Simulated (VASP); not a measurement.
A calculation with VASP 6.6.1 of SnAs (ASE script, structure typed inline):

Contents of run.py:

```python
from ase import Atoms
from ase.calculators.vasp import Vasp
from ase.dft.bandgap import bandgap

atoms = Atoms(
    ['Sn', 'As'],
    cell=[[0.0, 2.8405, 2.8405], [2.8405, 0.0, 2.8405], [2.8405, 2.8405, 0.0]],
    scaled_positions=[[0.0, 0.0, 0.0], [0.5, 0.5, 0.5]],
    pbc=True,
)
calc = Vasp(
    directory='calc',
    xc='lda',
    pp='LDA',
    setups='minimal',
    prec='Accurate',
    encut=500,
    ediff=1e-06,
    ismear=0,
    sigma=0.02,
    lreal=False,
    lasph=True,
    nelm=80,
    algo='Fast',
    isif=2,
    lwave=False,
    lcharg=False,
    kpts=[8, 8, 8],
    gamma=True,
    nbands=12,
)
atoms.calc = calc

print('energy (eV):', atoms.get_potential_energy())
print('free energy (eV):', atoms.get_potential_energy(force_consistent=True))
print('forces (eV/A):')
print(atoms.get_forces())
print('stress (eV/A^3, Voigt):', atoms.get_stress())
print('Fermi level (eV):', calc.get_fermi_level())
gap, top, bottom = bandgap(calc)
print('band gap (eV):', gap, 'from (spin, k, band)', top, 'to', bottom)
```

Potentials or basis: VASP PAW LDA potentials, release 64 (Sn, As).

The run is started by

```sh
$ python run.py
```

Write the same calculation in another form: native input, structure from a POSCAR.

As run:

INCAR

```
PREC     = Accurate       # precision mode
ENCUT    = 500            # plane-wave cutoff, eV
EDIFF    = 1E-7           # SCF threshold, eV
ISMEAR   = 0              # smearing method
SIGMA    = 0.02           # smearing width, eV
LREAL    = False          # projectors in reciprocal space
LASPH    = True           # aspherical terms in the spheres
NELM     = 100            # most SCF steps
ALGO     = Fast           # electronic algorithm
ISIF     = 2              # what is computed and relaxed
LWAVE    = False          # write WAVECAR
LCHARG   = False          # write CHGCAR
GGA      = CA             # functional
```

File KPOINTS:

```
Automatic mesh
0
Gamma
  8 8 8
```

File POSCAR:

```
SnAs
4.0171
    0.000000000000      0.707102138359      0.707102138359
    0.707102138359      0.000000000000      0.707102138359
    0.707102138359      0.707102138359      0.000000000000
Sn As
1 1
Direct
    0.0000000000      0.0000000000      0.0000000000
    0.5000000000      0.5000000000      0.5000000000
```

Potentials or basis: VASP PAW LDA potentials, release 64 (Sn, As).

Launch:

```console
$ cat potpaw_LDA.64/Sn/POTCAR potpaw_LDA.64/As/POTCAR > POTCAR
$ mpirun -np 1 vasp_std > vasp.out
```

Both were run:

|  | ASE script, structure typed inline | native input, structure from a POSCAR |
| --- | --- | --- |
| Pressure | -0.1 GPa | -0.2 GPa |
| Band gap on the k mesh | none (metal or under the smearing width) | none (metal or under the smearing width) |

Keys that steer only the numerical path or the files written may differ.

Of two timed runs behind this (LDA single point; inputs of 2 atoms), the shorter took 8.1 s of wall time and the longer 11 s, on one MPI rank of AMD EPYC 9R45 (Zen 5). The hosts were shared with other jobs, which can slow a run.
